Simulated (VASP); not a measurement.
A run of VASP 6.6.1:

File INCAR:

```
PREC = Accurate ; ENCUT = 520
EDIFF = 1E-6 ; ISMEAR = 0
SIGMA = 0.1 ; LREAL = False
LASPH = True ; NELM = 100
ALGO = Fast ; ISIF = 2
LWAVE = False ; LCHARG = False
GGA = PE ; NBANDS = 36
```

File KPOINTS:

```
Automatic mesh
0
Gamma
  6 4 4
```

File POSCAR:

```
InHO2
1.0
    3.2700000000      0.0000000000      0.0000000000
    0.0000000000      4.5600000000      0.0000000000
    0.0000000000      0.0000000000      5.2600000000
In H O
2 2 4
Direct
    0.0000000000      0.7356200000      0.0000000000
    0.5000000000      0.2643800000      0.5000000000
    0.0000000000      0.7870000000      0.4800000000
    0.5000000000      0.2130000000      0.9800000000
    0.0000000000      0.9820000000      0.3640000000
    0.5000000000      0.0180000000      0.8640000000
    0.0000000000      0.5220000000      0.6380000000
    0.5000000000      0.4780000000      0.1380000000
```

Potentials or basis: VASP PAW PBE potentials, release 64 (In_d, H, O).

Launch:

```bash
$ cat potpaw_PBE.64/In_d/POTCAR potpaw_PBE.64/H/POTCAR potpaw_PBE.64/O/POTCAR > POTCAR
$ mpirun -np 1 vasp_std > vasp.out
```

Hardware: 1 thread of AMD EPYC 7R13 Processor (Zen 3), on a shared host.

Q: Estimate the wall time of this run.

A: Wall time 89 s on 1 thread of AMD EPYC 7R13 Processor (Zen 3), with other jobs on the host, peak memory 0.2 GiB. Counts: scf iterations 17, k points 36.
